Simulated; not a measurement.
# Structure relaxation of VPbO₃

Method: DFT PBE, scalar-relativistic, plane waves, PAW. Cutoff 420 eV, Γ-centred k mesh, Gaussian smearing, collinear spin, first started from parallel moments.

The start is a database structure of VPbO₃, space group Pm-3m (No. 221).

```xyz
5
Lattice="3.9326 0.0000 0.0000 0.0000 3.9326 0.0000 0.0000 0.0000 3.9326" Properties=species:S:1:pos:R:3 pbc="T T T"
V     1.9663    1.9663    1.9663
Pb    0.0000    0.0000    0.0000
O     0.0000    1.9663    1.9663
O     1.9663    1.9663    0.0000
O     1.9663    0.0000    1.9663
```

Steps on the 4×4×4 mesh (5 atoms). 4 of 5 steps are shown, and the free energy counts from the last. Trial steps that were taken back and renewals of the plane-wave basis can be among the rows.

| step | ΔF (meV/atom) | V (Å³/atom) | P (GPa) |
| --- | --- | --- | --- |
| 1 | 4.1 | 12.16 | -4.33 |
| 2 | -1.0 | 11.89 | -0.28 |
| 3 | 0.1 | 11.89 | -0.41 |
| 5 | 0.0 | 11.86 | 0.00 |

A final relaxation ran on a 10×10×10 mesh. The relaxed crystal, Pm-3m (No. 221):

```
V Pb O
1.0
     3.89605    0.00000    0.00000
     0.00000    3.89605    0.00000
     0.00000    0.00000    3.89605
V Pb O
1 1 3
Direct
  0.50000 0.50000 0.50000
  0.00000 0.00000 0.00000
  0.00000 0.50000 0.50000
  0.50000 0.50000 0.00000
  0.50000 0.00000 0.50000
```

```
Volume per atom          : 11.83 Å³
Density                  : 8.60 g/cm³
Energy over the elements : -1.85 eV/atom
Gap on the 10×10×10 mesh : 0 eV (a metal)
Net moment per atom      : 0.09 μB
Largest site moment      : 0.34 μB
```

The zero of energy is the elements' standard structures at the same level (O₂ as a molecule); no fitted shifts are applied.

The final run used a 10×10×10 mesh on its 5-atom cell and 0.10 eV smearing. The k mesh leaves about 4 meV/atom of noise in metals. Spin–orbit coupling is left out.

Symmetry constrained the relaxation, so the result can be a saddle point.

Symmetry holds off the tilts and polar distortions that many cubic perovskites undergo.

Cost: 3 runs of about 2.1 core-minutes in all, on Arm Neoverse V1 (shared hosts).